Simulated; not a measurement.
Stability checks on a candidate for FeB

It was relaxed at this level from a Materials Project cell.

Theory: DFT PBE, scalar-relativistic, plane waves, PAW. Plane waves to 420 eV, a 16×16×16 mesh through Γ for the 4-atom cell and 0.10 eV Gaussian smearing; collinear spin.

```
Fe B
1.0
     1.44575   -3.75913    0.00000
     1.44575    3.75913    0.00000
     0.00000    0.00000    2.94634
Fe B
2 2
Cartesian
  1.4457 -2.6857 2.2098
  1.4457 2.6857 0.7366
  1.4457 -0.5217 2.2098
  1.4457 0.5217 0.7366
```

Energies over the elements count from the elements' standard structures at the same level, with no fitted energy shifts.

Problem. These tests were run: energy against the elements; phonons at Γ. What do they show?

Solution.

```
                       test                        result
energy against the elements                 −0.38 eV/atom
               phonons at Γ  lowest optical mode 230 cm⁻¹
```

It fails none of these tests. Competing phases weren't compared here. Phonons away from Γ weren't computed.

The magnetic state reached may not be the lowest. The run for the phonons used a 16×16×16 k mesh and Gaussian smearing of 0.20 eV. The cell carries site moments Fe 1.4 (×2) μB.

Wall-clock times, where recorded: PBE single point (4 atoms), 8.7 s; PBE cell relaxation (4 atoms), 8 min; PBE phonon run, 28 min. They ran on one thread of Intel Xeon Platinum 8488C (Sapphire Rapids). Each time covers all that its run computed. The hosts were shared with other jobs. The program was a development build.
